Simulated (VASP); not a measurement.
# HfS: equation of state with PBE

HfS:

```
CELL_PARAMETERS angstrom
3.38520 0.00000 0.00000
-1.69260 2.93167 0.00000
0.00000 0.00000 3.42924
ATOMIC_POSITIONS crystal
Hf 0.00000 0.00000 0.00000
S 0.66667 0.33333 0.50000
```

The cell comes from a database or a generator and needn't be the stable form of this composition.

* Program: VASP 6.6.1
* Task: equation of state
* Functional: PBE
* Potentials or basis: VASP PAW PBE potentials, release 64 (Hf_pv, S)
* Cutoff: 520 eV
* k mesh: 9 × 9 × 8
* Occupations: fermi-dirac, width 0.05 eV
* Spin: no spin polarisation
* Further INCAR settings: ALGO = Normal; EDIFF = 1e-07; NBANDS = 15

```
Equilibrium volume                        : 17.19 Å³/atom
Bulk modulus at fixed shape and positions : 154 GPa
Pressure derivative of the bulk modulus   : 4.4
```

Energy against volume, from the lowest point:
| volume (Å³/atom) | energy (meV/atom) |
| --- | --- |
| 15.995 | 44.53 |
| 16.336 | 21.50 |
| 16.676 | 6.96 |
| 17.016 | 0.05 |
| 17.357 | 0.00 |
| 17.697 | 6.11 |
| 18.037 | 17.74 |

All runs of the series together: 2.3 min on 1 thread of AMD EPYC 9R45 (Zen 5), with other jobs on the host.

Caveat: the cell was scaled at fixed shape and fractional positions, which overstates the stiffness of a crystal with free parameters, most of all of layers and chains. Spin-orbit coupling is left out, which matters for the levels of Hf.
